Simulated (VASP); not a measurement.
Input of a VASP 6.6.1 run:

Contents of INCAR:

```
PREC = Accurate ; ENCUT = 520
EDIFF = 1E-6 ; ISMEAR = 0
SIGMA = 0.1 ; LREAL = F
LASPH = T ; NELM = 100
ALGO = Normal ; ISIF = 2
LWAVE = F ; LCHARG = F
GGA = PE ; NBANDS = 22
```

The input KPOINTS:

```
Automatic mesh
0
Gamma
  6 6 4
```

Contents of POSCAR:

```
Al3Ni2
1.0
    3.9941960000      0.0000000000      0.0000000000
   -1.9970980000      3.4590750000      0.0000000000
    0.0000000000      0.0000000000      4.8808620000
Al Ni
3 2
Direct
    0.0000000000      0.0000000000      0.0000000000
    0.3333330000      0.6666670000      0.6480830000
    0.6666670000      0.3333330000      0.3519170000
    0.3333330000      0.6666670000      0.1465720000
    0.6666670000      0.3333330000      0.8534280000
```

Potentials or basis: VASP PAW PBE potentials, release 64 (Al, Ni).

The run is started by

```sh
$ cat potpaw_PBE.64/Al/POTCAR potpaw_PBE.64/Ni/POTCAR > POTCAR
$ mpirun -np 1 vasp_std > vasp.out
```

**Question.** What does it give for the pressure?

**Answer.** 4.2 GPa.

**Question.** Estimate the largest force.

**Answer.** 0.090 eV/Å.

**Question.** Estimate the band gap on the k mesh.

**Answer.** None (metal or under the smearing width).

Forces on the atoms (eV/Å):
```
Al   0.000  0.000  0.000
Al   0.000  0.000 -0.080
Al   0.000  0.000  0.080
Ni   0.000  0.000  0.090
Ni   0.000  0.000 -0.090
```

Spin polarisation is off, so any magnetic state and its effect on volume and gap are missing.

The PBE single point behind this (5 atoms in its input) took 21 s of wall time on one MPI rank of Intel Xeon Platinum 8488C (Sapphire Rapids). The host was shared with other jobs.
